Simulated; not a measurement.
The system is MnNi3.

```
Ni Mn
1.0
     3.59300    0.00000    0.00000
     0.00000    3.59300    0.00000
     0.00000    0.00000    3.59300
Ni Mn
3 1
Direct
  0.50000 0.50000 0.00000
  0.50000 0.00000 0.50000
  0.00000 0.50000 0.50000
  0.00000 0.00000 0.00000
```

Base run:

- Program: an electronic-structure code
- Functional: LDA
- Potentials or basis: all-electron LAPW, scalar-relativistic
- Cutoff: 274 eV (chosen from the basis error)
- Basis error allowed: 0.002 eV/atom
- k mesh: 7 × 7 × 7
- Occupations: fermi-dirac, width 0.05 eV
- Spin: collinear spin, ferromagnetic start
- Starting moments: [1.0, 1.0, 1.0, 4.0] μB

Its results: pressure -20.7 GPa; net moment 4.59 μB per cell; site moments Ni +0.50; Mn +3.13 μB.

Problem. The run is repeated on the same cell with these changes: functional from LDA to PBEsol. What comes out?

Solution. Pressure -13.0 GPa; net moment 4.82 μB per cell; site moments Ni +0.54; Mn +3.25 μB.

PBEsol binds less tightly than LDA, so the same cell stands under more pressure.

Wall times with 4 atoms in the input: LDA band structure, 13 s; PBEsol band structure, 14 s. They ran on 4 threads of Arm Neoverse V2. The times give a sense of scale, and aren't a controlled comparison. The hosts were shared, and the program was a development build.
